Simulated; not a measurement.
## TaSe2: what symmetry allows forces and stress to be

```
Ta Se
1.0
     3.60935    0.00000    0.00000
    -1.80468    3.12579    0.00000
     0.00000    0.00000    7.18267
Ta Se
1 2
Direct
  0.00000 0.00000 0.00000
  0.66667 0.33333 0.70700
  0.33333 0.66667 0.29300
```

All numbers below come from DFT PBE, scalar-relativistic, plane waves, PAW.

Cutoff 420 eV; k points 15×15×6 on the computed 3-atom cell (Γ-centred); Gaussian smearing, width 0.10 eV; no spin polarisation.

This distorted cell has space group P-3m1, with 12 operations.

Problem. Without a calculation: in which directions can each atom feel a force?

Solution. A force must be left unchanged by every operation that keeps its atom in place, so it lies in the space that those operations leave fixed. Atoms that the group maps onto each other feel forces of one size.
```tsv
atom	site symmetry	operations at the site	equivalent to atom	allowed force (Cartesian)
Ta1	-3m.	12	1	none
Se2	3m.	6	2	along (0.00, 0.00, 1.00)
Se3	3m.	6	2	along (0.00, 0.00, 1.00)
```

That leaves 1 independent force component of 9. A relaxation in this cell that keeps the symmetry moves the atoms in these directions alone.

Problem. And the stress tensor?

Solution. It must be invariant under the point group, which leaves 2 independent components: yz, xz, xy vanish; xx = yy.

Problem. Do the computed values obey this?

Solution. Yes. Forces (eV/Å):
```
Ta1  0.000  0.000  0.000
Se2  0.000  0.000  3.546
Se3  0.000  0.000 -3.546
```

Stress (GPa, compression positive, xx yy zz yz xz xy): -13.44 -13.44 -29.51 0.00 0.00 0.00. The program imposes the same operations on density, forces and stress, so this confirms the analysis and is no independent test of the calculation.

Spin–orbit coupling is left out, which can shift energies with elements as heavy as these. Spin polarisation was left out, and a magnetic state may lie lower.

The PBE single point behind this (3 atoms in its input) needed 11 s of wall time on one thread (processor not recorded). The program was a development build.
